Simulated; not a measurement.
Calculated field gradients at the nuclei for CaMgAsO₄F

The cell is a COD entry whose atoms were relaxed with r2SCAN, the cell held.

```
CELL_PARAMETERS angstrom
3.34400 -4.47200 0.00000
3.34400 4.47200 0.00000
-2.76993 0.00000 6.47716
ATOMIC_POSITIONS crystal
Ca 0.33611 0.67102 0.75097
Ca 0.67102 0.33611 0.25097
Mg 0.00357 0.00356 0.50097
Mg 0.00356 0.00357 0.00097
As 0.68235 0.32478 0.75098
As 0.32478 0.68235 0.25098
O 0.74449 0.61985 0.92447
O 0.61985 0.74449 0.42447
O 0.10471 0.67496 0.38085
O 0.67496 0.10471 0.88085
O 0.90242 0.33217 0.62111
O 0.33217 0.90242 0.12111
O 0.38728 0.26261 0.57749
O 0.26261 0.38728 0.07749
F 0.08557 0.92155 0.75097
F 0.92155 0.08557 0.25097
```

Atom numbers follow the list; atoms alike are taken as one site, whose name carries the number of the first.

Method: Kohn–Sham DFT, r2SCAN, plane waves and PAW, scalar-relativistic, 500 eV cutoff, Γ-centred 4×4×4 k-points, Fermi–Dirac smearing 0.02 eV.

C_Q = eQV_zz/h, which is 24.18 MHz for Q = 1 b and V_zz = 10²¹ V/m²; η = (V_xx − V_yy)/V_zz. Directions are in the Cartesian axes of the cell vectors above, for the atom listed; none is given where the gradient is under 0.02 or η is above 0.95.

(1) Which values are expected at the nuclei?

Results:

(1) 

```csv
site,first atom,first shell,V_zz (10²¹ V/m²),η,"direction of V_zz (x, y, z)"
Ca,1,"1 F at 2.24 Å, 6 O at 2.41–2.63 Å",4.81,0.25,-0.59 0.00 0.80
Mg,3,"2 F at 1.91 Å, 4 O at 2.08–2.12 Å",-1.38,0.52,-0.33 -0.47 0.82
As,5,4 O at 1.69 Å,1.38,0.88,0.99 0.00 0.16
O7,7,"1 As at 1.69 Å, 1 Mg at 2.08 Å, angle 136°; also 2 Ca at 2.45–3.12 Å",12.20,0.02,0.39 0.66 0.64
O9,9,"1 As at 1.69 Å, 1 Mg at 2.12 Å; also 2 Ca at 2.41–2.63 Å",12.39,0.04,0.64 -0.56 -0.52
F,15,"2 Mg at 1.91 Å, 1 Ca at 2.24 Å",-3.56,0.57,0.90 0.00 0.44
```

At O7 and O9 V_zz points along the shorter of its two bonds, to As (within 4°) in each case. At F V_zz stands upright on the plane through its three neighbours (within 4°).

The relaxation (5 steps) took 1.7 min of wall time (6.4 min of CPU time) and 1.5 GiB at its peak, on 4 threads of Arm Neoverse V1 (aarch64; 8 cores open to the job, memory cap 8.0 GiB, no GPU), a shared host with a load of 0.9 a core.
